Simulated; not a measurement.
# TlBi2 (P6/mmm): a series of runs, part 2 of 2

Earlier steps stand in the parts before.

**4. Relaxation of cell and atoms, BLYP**

input.yaml reads:

```yaml
crystal:
  lattice:
    - [5.7086645028, 0.0, 0.0]
    - [-2.8543322514, 4.9438484811, 0.0]
    - [0.0, 0.0, 3.39375558]
  atoms:
    - { symbol: Bi, position: [0.3333333333, 0.6666666667, 0.5] }
    - { symbol: Bi, position: [0.6666666667, 0.3333333333, 0.5] }
    - { symbol: Tl, position: [0.0, 0.0, 0.0] }
hamiltonian:
  xc: blyp
  pseudopotentials: { kind: paw }
kpoints:
  mp_grid: { grid: [6, 6, 8] }
scf:
  occupations: { method: fermi_dirac, width: 0.05 }
output:
  forces: true
  stress: true
relax:
  f_tol: 0.01
  max_steps: 40
  cell: { stress_tol: 0.05 }
```

Potentials or basis: built-in PAW.

Launch:

```
dft run input.yaml --threads 2 --pin off --max-ram 5632MiB --backend cpu --events-out ev --progress --plain --runs-dir out
```

Output:

```text
Warning: RAYON_NUM_THREADS=2 ignored (pool sized by the plan → 2); use --threads N
Engine: dft, x86_64-unknown-linux-gnu
Pseudopotentials: kind: paw
Pseudopotential: Bi, paw, valence charge 15, recommended cutoff 420 eV (normal), Bi.paw
Pseudopotential: Tl, paw, valence charge 13, recommended cutoff 420 eV (normal), Tl.paw
Functional definition: BLYP
  parameter beta = 0.0042
  parameter a = 0.04918
  parameter b = 0.132
  parameter c = 0.2533
  parameter d = 0.349
  exchange = b88_x(beta = beta)
  correlation = lyp_c(a = a, b = b, c = c, d = d)
Crystal: 3 atoms, lattice volume = 95.781 Å³
Basis set: ecut = 420 eV, 1883 PW (Γ), exchange–correlation on 80×80×48 points (8 copies of the dense FFT grid, shifted against one another)
Bands: 26, of which v1, the nominal top of the filled ones, is band 22 counted from 1 (21 counted from 0)
Symmetry: 24 space group operations
Space group: P6/mmm (ITA 191), of the structure as read, at distance tolerance 4.6e-5 Å
k-points: 35 of 288
Non-local potential: Bi, projectors of the file, l = 0: 2, l = 1: 2, l = 2: 2, l = 3: 2
Non-local potential: Tl, projectors of the file, l = 0: 2, l = 1: 2, l = 2: 2, l = 3: 1
PAW form: soft (Blöchl's): semilocal exchange-correlation on the pseudo side does not see the compensation charge
PAW frozen core: Bi, regenerated for the run's functional, and the local potential with it (the file was generated under x = pbe(κ = 0.804, μ = 0.2195149727645171), c = pbe(β = 0.06672455060314922))
PAW frozen core: Tl, regenerated for the run's functional, and the local potential with it (the file was generated under x = pbe(κ = 0.804, μ = 0.2195149727645171), c = pbe(β = 0.06672455060314922))
PAW one-centre angular grid: Bi, 590 points (default); XC on 64 Gauss nodes
PAW one-centre angular grid: Tl, 590 points (default); XC on 64 Gauss nodes
Initial density: superposition of atomic densities (neutral atoms: chi_scale 0, normalization atom), corrected by the library's trained network
Initial wavefunctions: pseudopotential atomic-orbital guess
Functional: x = b88, c = lyp
SCF iter   1: F=—  HF=-36322.436112 eV  |F-HF|=—  |Δ(HF+E_count)|=         —  Δρ=5.36e-3  dr2=3.22e-2  ethr=1.77e-3  ⟨swp⟩=6.5  Hψ=4324  notcnv=0
preconditioner: auto → Kerker (q_TF=auto, 2.387 Å⁻¹)  [metal: Δε(μ)=0.011 eV  Ē_g=17.408 eV  σ=0.050 eV  W_gap=0.05  n_scr=26 (ndim 8)  ℏωp=24.9 eV  f_vac=0.000  D(μ)=2.07/eV (n_scr^D=8)]
[... 45 lines left out ...]
SCF iter   3: F=—  HF=-36322.571474 eV  |F-HF|=—  |Δ(HF+E_count)|=   2.99e-3  Δρ=8.93e-6  dr2=2.78e-8  ethr=7.93e-9  ⟨swp⟩=2.0  Hψ=1318  notcnv=0
SCF iter   4: F=—  HF=-36322.571476 eV  |F-HF|=—  |Δ(HF+E_count)|=   1.34e-6  Δρ=1.37e-6  dr2=3.78e-9  ethr=6.47e-11  ⟨swp⟩=2.8  Hψ=1743  notcnv=0
SCF iter   5: F=—  HF=-36322.571476 eV  |F-HF|=—  |Δ(HF+E_count)|=   2.00e-9  Δρ=7.25e-7  dr2=1.29e-9  ethr=8.79e-12  ⟨swp⟩=2.0  Hψ=1073  notcnv=0
SCF iter   6: F=—  HF=-36322.571476 eV  |F-HF|=—  |Δ(HF+E_count)|=   3.34e-9  Δρ=2.36e-7  dr2=1.09e-10  ethr=3.00e-12  ⟨swp⟩=2.0  Hψ=1105  notcnv=0
SCF iter   7: F=-36322.571476 eV  HF=-36322.571476 eV  |F-HF|=1.46e-11  |Δ(HF+E_count)|=  1.31e-10  Δρ=5.67e-8  dr2=4.59e-12  ethr=1.00e-12  ⟨swp⟩=6.0  Hψ=4509  notcnv=0
SCF 5 converged in 7 iterations: F = -36322.571476 eV  dr2 = 4.59e-12
relax step   5: F+E_penalty+E_count = -36322.57147562 eV  Δ(F+E_penalty+E_count) = -2.090e-3 eV  max|allowed force component| = 2.344e-16 eV/Å  Δτ_max = 0.0000 Å  P = +0.001 GPa  Ω = 107.103 Å³  stress off target by 1.48e-2 GPa  SCF on the basis re-selected at this cell (its energy is not comparable with the rows above)  (7 SCF iters)
basis re-selected at this cell: Δ(F+E_penalty+E_count) = -2.090e-3 eV, ΔP = -0.013 GPa vs the last step (what re-selecting the basis moved, of the pressure what is left beyond the Pulay correction that the steps carried, after the strain that the cell walked since its last selection, with what the two solves' SCF thresholds leave and, on support functions, any second-order correction that the steps lacked; it is no measure of the basis error at this ecutwfc). This SCF's stress stands 1.48e-2 GPa from its target on what of the cell is left free (relax.cell.stress_tol is 5.00e-2 GPa) and its largest allowed force component is 2.34e-16 eV/Å (relax.f_tol is 1.00e-2 eV/Å): within both
SCF converged after 7 iterations
Free energy (F): -36322.571476 eV
Harris-Foulkes:  -36322.571476 eV  (|F-HF|=1.46e-11)
Internal energy: -36322.553501 eV  (E = F + TS)
E sigma→0 (E₀):  -36322.562488 eV
Entropy (-TS):   -0.017974 eV (-5.991 meV/atom)
Fermi energy:    9.451812 eV
--- Per-component energies (eV) ---
  E_band       = -232.429892
  E_kinetic    = 936.128274
  E_local      = -4034.804606  (includes V_loc(G=0)·N_el)
  E_nonlocal   = 1427.160654
  E_hartree    = 1346.429218
  E_xc         = -525.246269
  E_vxc        = -420.725003  (∫ρ·V_xc dr)
  E_paw        = -31579.886609  (= ΣΔE_a)
  E_vpaw       = -833.046699  (= ΣTr[D̂ρ^β])
  E_aug_tail   = -0.001000  (compensation charges beyond the density's cutoff)
  E_ewald      = -3892.018746
  E_core_change = -0.314417  (= ΣΔE_core)
  E_smearing   = -0.017974  (= −TS)
  E_closure    = 0.000000  (closes the sum)
  Σ components = -36322.571476   (vs F -36322.571476, Δ=0.00e0)
--- Forces (eV/Å), atoms counted from 1 ---
  atom   1  Bi     0.00000000     0.00000000     0.00000000
  atom   2  Bi     0.00000000    -0.00000000     0.00000000
  atom   3  Tl    -0.00000000    -0.00000000     0.00000000
  max |Σ_I F_I| component: 1.85e-17 eV/Å
--- Stress (GPa, compression-positive) ---
       -0.006389      -0.000000       0.000000
        0.000000      -0.006389       0.000000
        0.000000       0.000000       0.014833
  P = ⅓ Tr σ = 0.0007 GPa (0.007 kbar)
--- Relaxed structure (4 steps of the walk, 4 accepted, 1 SCFs on fresh bases) ---
  F+E_penalty+E_count = -36322.57147562 eV   max|allowed force component| = 2.344e-16 eV/Å   (the final SCF, on the basis selected at the relaxed cell)
  cell:  # Å, volume = 107.1025 Å³
    - [5.951111886796253, -6.407918711194995e-34, 0.0]
    - [-2.9755559433981267, 5.153814074729098, 0.0]
    - [0.0, 0.0, 3.491989056793153]
  atoms:
    - { symbol: Bi, position: [0.3333333333333333, 0.6666666666666666, 0.4999999999999999] }
    - { symbol: Bi, position: [0.6666666666666666, 0.3333333333333333, 0.4999999999999999] }
    - { symbol: Tl, position: [-2.1735202662127828e-35, 9.522599187537464e-35, 0.0] }
```

It took 11 s on 2 threads of Intel Xeon Platinum 8175M at 2.50GHz (Skylake/Cascade Lake), shared host; peak memory 0.47 GiB.

Results:

```yaml
Free_energy: -36322.5715 eV
Relaxed_volume: 35.70 Å³/atom
Relaxed_cell: a = 5.951 Å, b = 5.951 Å, c = 3.492 Å, α = 90.00°, β = 90.00°, γ = 120.00°
Space_group_after_relaxing_to_0.05_Å: P6/mmm (No. 191)
Energy_gained_by_relaxing: 46.8 meV/atom
Ionic_steps: 5
Pressure_after_relaxing: 0.0 GPa
```

The path:
```csv
step,energy change (eV),largest force (eV/Å),volume (Å³)
1,0.0000,0.0000,95.78
2,-0.1369,0.0000,107.40
3,-0.1380,0.0000,107.19
4,-0.1383,0.0000,107.10
5,-0.1404,0.0000,107.10
```

Final structure:
```
CELL_PARAMETERS angstrom
5.95111 0.00000 0.00000
-2.97556 5.15381 0.00000
0.00000 0.00000 3.49199
ATOMIC_POSITIONS crystal
Bi 0.33333 0.66667 0.50000
Bi 0.66667 0.33333 0.50000
Tl 0.00000 0.00000 0.00000
```

Caveat: the plane-wave basis is chosen anew once the cell has moved, so the energies of steps on either side of that aren't comparable; spin-orbit coupling is left out, which moves the levels of the heavy elements; the PAW data sets come from PBE, with cores solved anew for the run's functional, which leaves a small shift of forces and pressure.

**5. Single point, PBE**

Changes to input.yaml since step 4:

```diff
@@ -10,3 +10,3 @@
 hamiltonian:
-  xc: blyp
+  xc: pbe
   pseudopotentials: { kind: paw }
@@ -15,3 +15,3 @@
 scf:
-  occupations: { method: fermi_dirac, width: 0.05 }
+  occupations: { method: gaussian, width: 0.012 }
 output:
@@ -19,5 +19,2 @@
   stress: true
-relax:
-  f_tol: 0.01
-  max_steps: 40
-  cell: { stress_tol: 0.05 }
+  eigenvalues: true
```

Potentials or basis: built-in PAW.

Launch:

```
dft run input.yaml --threads 2 --pin off --max-ram 5632MiB --backend cpu --events-out ev --progress --plain --runs-dir out
```

Output:

```text
Warning: RAYON_NUM_THREADS=2 ignored (pool sized by the plan → 2); use --threads N
[... 4 set-up lines as earlier in the session ...]
Functional definition: PBE
[... 2 set-up lines as earlier in the session ...]
  exchange = pbe_x(kappa = kappa, mu = beta*pi^2/3)
[... 1 set-up line as earlier in the session ...]
Crystal: 3 atoms, lattice volume = 95.781 Å³
Basis set: ecut = 420 eV, 1883 PW (Γ), exchange–correlation on 80×80×48 points (8 copies of the dense FFT grid, shifted against one another)
Bands: 26, of which v1, the nominal top of the filled ones, is band 22 counted from 1 (21 counted from 0)
[... 2 set-up lines as earlier in the session ...]
k-points: 35 of 288
[... 7 set-up lines as earlier in the session ...]
Functional: x = pbe(κ = 0.804, μ = 0.2195149727645171), c = pbe(β = 0.06672455060314922)
SCF iter   1: F=—  HF=-36237.287496 eV  |F-HF|=—  |Δ(HF+E_count)|=         —  Δρ=1.31e-3  dr2=2.11e-3  ethr=1.77e-3  ⟨swp⟩=6.9  Hψ=4370  notcnv=0
preconditioner: auto → Resta (q_TF=auto, 2.387 Å⁻¹)  ε∞=3.0  [insulator: Δε(μ)=0.026 eV  Ē_g=17.402 eV  σ=0.012 eV  W_gap=0.57  n_scr=26 (ndim 8)  ℏωp=24.9 eV  f_vac=0.000  D(μ)=5.07/eV (n_scr^D=44)  ε∞_Penn≈3.0]
SCF iter   2: F=—  HF=-36237.285794 eV  |F-HF|=—  |Δ(HF+E_count)|=   1.70e-3  Δρ=6.52e-4  dr2=4.40e-4  ethr=4.91e-6  ⟨swp⟩=2.4  Hψ=2107  notcnv=0  defer=15
preconditioner: auto → Kerker (q_TF=auto, 2.387 Å⁻¹)  [metal: Δε(μ)=0.017 eV  Ē_g=17.400 eV  σ=0.012 eV  W_gap=0.49  n_scr=26 (ndim 8)  ℏωp=24.9 eV  f_vac=0.000  D(μ)=5.36/eV (n_scr^D=56)]
SCF iter   3: F=—  HF=-36237.285859 eV  |F-HF|=—  |Δ(HF+E_count)|=   6.52e-5  Δρ=2.44e-4  dr2=6.62e-5  ethr=1.02e-6  ⟨swp⟩=2.3  Hψ=1305  notcnv=0  defer=15
SCF iter   4: F=—  HF=-36237.285888 eV  |F-HF|=—  |Δ(HF+E_count)|=   2.88e-5  Δρ=7.67e-5  dr2=1.20e-5  ethr=1.54e-7  ⟨swp⟩=2.0  Hψ=1153  notcnv=0  defer=15
SCF iter   5: F=—  HF=-36237.285888 eV  |F-HF|=—  |Δ(HF+E_count)|=   1.96e-7  Δρ=2.40e-5  dr2=1.24e-6  ethr=2.79e-8  ⟨swp⟩=2.0  Hψ=1034  notcnv=0  defer=15
SCF iter   6: F=-36237.285888 eV  HF=-36237.285888 eV  |F-HF|=3.30e-8  |Δ(HF+E_count)|=   2.54e-7  Δρ=1.00e-5  dr2=7.32e-8  ethr=2.33e-10  ⟨swp⟩=5.3  Hψ=4249  notcnv=0
SCF 1 converged in 6 iterations: F = -36237.285888 eV  dr2 = 7.32e-8
SCF converged after 6 iterations
Free energy (F): -36237.285888 eV
Harris-Foulkes:  -36237.285888 eV  (|F-HF|=3.30e-8)
Internal energy: -36237.285448 eV  (E = F + TS)
E sigma→0 (E₀):  -36237.285668 eV
Entropy (-TS):   -0.000440 eV (-0.147 meV/atom)
Fermi energy:    10.712322 eV
--- Per-component energies (eV) ---
  E_band       = -187.749682
  E_kinetic    = 937.042847
  E_local      = -3809.165056  (includes V_loc(G=0)·N_el)
  E_nonlocal   = 1436.461533
  E_hartree    = 1260.973548
  E_xc         = -533.529917
  E_vxc        = -430.792401  (∫ρ·V_xc dr)
  E_paw        = -31489.367940  (= ΣΔE_a)
  E_vpaw       = -843.252274  (= ΣTr[D̂ρ^β])
  E_aug_tail   = -0.000831  (compensation charges beyond the density's cutoff)
  E_ewald      = -4039.699632
  E_smearing   = -0.000440  (= −TS)
  E_closure    = -0.000000  (closes the sum)
  Σ components = -36237.285888   (vs F -36237.285888, Δ=0.00e0)
--- Forces (eV/Å), atoms counted from 1 ---
  atom   1  Bi     0.00000000     0.00000000     0.00000000
  atom   2  Bi    -0.00000000    -0.00000000     0.00000000
  atom   3  Tl     0.00000000    -0.00000000     0.00000000
  max |Σ_I F_I| component: 1.11e-16 eV/Å
--- Stress (GPa, compression-positive) ---
        0.624932       0.000000       0.000000
        0.000000       0.624932       0.000000
        0.000000       0.000000       1.104197
  P = ⅓ Tr σ = 0.7847 GPa (7.847 kbar)
--- Band table (eV; the first three rows and the last of 35) ---
  k-point 0: bands = ["-12.4505", "-12.3742", "-12.3742", "-12.3515", "-12.2981", "-12.2981", "-12.2915", "-12.2915", "-12.2481", "-12.2481", "-2.2357", "-1.1724", "-0.9012", "-0.9012", "-0.7533", "-0.7533", "0.7030", "4.5716", "7.4375", "7.4375", "8.7338", "8.7338", "12.8025", "15.9210", "17.0932", "17.0932"]
  k-point 1: bands = ["-12.4237", "-12.3733", "-12.3733", "-12.3226", "-12.3079", "-12.3079", "-12.2907", "-12.2907", "-12.2563", "-12.2563", "-2.0642", "-1.0883", "-0.8934", "-0.8934", "-0.7902", "-0.7902", "0.8613", "4.6880", "7.6000", "7.6000", "8.9807", "8.9807", "11.1685", "14.2431", "16.9166", "16.9166"]
  k-point 2: bands = ["-12.3711", "-12.3711", "-12.3590", "-12.3314", "-12.3314", "-12.2889", "-12.2889", "-12.2758", "-12.2758", "-12.2523", "-1.5839", "-0.8840", "-0.8769", "-0.8769", "-0.8748", "-0.8748", "1.3042", "4.9396", "8.0429", "8.0429", "9.0123", "9.6975", "9.6975", "11.6666", "14.3000", "15.8530"]
  k-point 34: bands = ["-12.4279", "-12.3724", "-12.3520", "-12.3520", "-12.3345", "-12.3345", "-12.2966", "-12.2221", "-12.1833", "-12.1833", "-1.0723", "-1.0723", "-0.8517", "-0.8517", "-0.6246", "0.6840", "0.6840", "5.8186", "6.9398", "6.9588", "6.9588", "11.1117", "11.1117", "11.8744", "13.7932", "13.7932"]
```

It took 2.4 s on 2 threads of Intel Xeon Platinum 8175M at 2.50GHz (Skylake/Cascade Lake), shared host; peak memory 0.44 GiB.

Results:

| Property | Result |
| --- | --- |
| Free energy | -36237.2859 eV |
| Pressure | 0.8 GPa |
| Band gap on the k mesh | none (metal or under the smearing width) |

Levels at points of the mesh, in eV from the Fermi level:
```csv
k point,band 18,band 19,band 20,band 21,band 22,band 23,band 24,band 25,band 26
"(0.00, 0.00, 0.00)",-6.14,-3.27,-3.27,-1.98,-1.98,2.09,5.21,6.38,6.38
"(0.00, 0.00, -0.50)",-6.23,-2.16,-1.87,-1.84,-1.84,-0.40,1.32,1.32,1.93
"(0.00, -0.50, 0.00)",-7.30,-4.55,-0.64,-0.18,1.72,2.81,3.16,3.25,3.87
"(0.00, -0.50, -0.50)",-5.10,-4.26,-2.72,-2.58,-2.35,1.18,2.16,2.17,3.22
```

Caveat: spin-orbit coupling is left out, which moves the levels of the heavy elements.

**6. Overview**

```csv
task,level,cell,smearing,pressure (GPa),relaxed volume (Å³/atom)
relaxation of cell and atoms,RPBE,relaxed,fermi-dirac 0.05 eV,0.0,33.86
relaxation of cell and atoms,revPBE,relaxed,fermi-dirac 0.05 eV,0.0,33.48
relaxation of cell and atoms,BLYP,relaxed,fermi-dirac 0.05 eV,0.0,35.70
single point,PBE,as given,gaussian 0.012 eV,0.8,-
```

Alike in all rows: potentials or basis built-in PAW; no spin polarisation; k mesh 6 × 6 × 8; cutoff (eV) 420.

Caveats: spin-orbit coupling is left out, which moves the levels of the heavy elements; the plane-wave basis is chosen anew once the cell has moved, so the energies of steps on either side of that aren't comparable (some runs); the PAW data sets come from PBE, with cores solved anew for the run's functional, which leaves a small shift of forces and pressure (some runs).

Absolute energies hang on the potentials; compare differences alone.
